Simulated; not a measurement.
Write the native input for the program that does the following.

```yaml
Task: relaxation of cell and atoms
Functional: PBEsol
Dispersion: D3(BJ)
Potentials_or_basis: all-electron LAPW, scalar-relativistic
Basis_error_allowed: 0.001 eV/atom
k_mesh: 10 × 10 × 10
Occupations: fermi-dirac, width 0.05 eV
Spin: no spin polarisation
```

The system is TaC.

```
CELL_PARAMETERS angstrom
0.00000 2.22300 2.22300
2.22300 0.00000 2.22300
2.22300 2.22300 0.00000
ATOMIC_POSITIONS crystal
Ta 0.00000 0.00000 0.00000
C 0.50000 0.50000 0.50000
```

These files were run (other wordings do the same):

input.yaml

```yaml
crystal:
  lattice:
    - [0.0, 2.223, 2.223]
    - [2.223, 0.0, 2.223]
    - [2.223, 2.223, 0.0]
  atoms:
    - { symbol: Ta, position: [0.0, 0.0, 0.0] }
    - { symbol: C, position: [0.5, 0.5, 0.5] }
kpoints:
  mp_grid: { grid: [10, 10, 10] }
scf:
  occupations: { method: fermi_dirac, width: 0.05 }
hamiltonian:
  xc: pbesol
  dispersion: d3bj
  pseudopotentials: { kind: all_electron, lapw: { basis_error: 0.001 } }
output:
  forces: true
  stress: true
relax:
  f_tol: 0.02
  max_steps: 60
  cell: {}
```

Potentials or basis: all-electron LAPW, scalar-relativistic.

Command:

```bash
$ dft run input.yaml --threads 1 --pin off --max-ram 3072MiB --backend cpu --events-out ev --progress --plain --runs-dir out
```

Results of the run:

- Relaxed volume: 10.71 Å³/atom
- Relaxed cell: a = 3.118 Å, b = 3.118 Å, c = 3.118 Å, α = 60.00°, β = 60.00°, γ = 60.00°
- Space group after relaxing (to 0.05 Å): Fm-3m (No. 225)
- Energy gained by relaxing: 7.3 meV/atom
- Ionic steps: 5
- Pressure after relaxing: 0.0 GPa

Wall time 27 s on 1 thread of Arm Neoverse V2, on a shared host, peak memory 0.34 GiB.
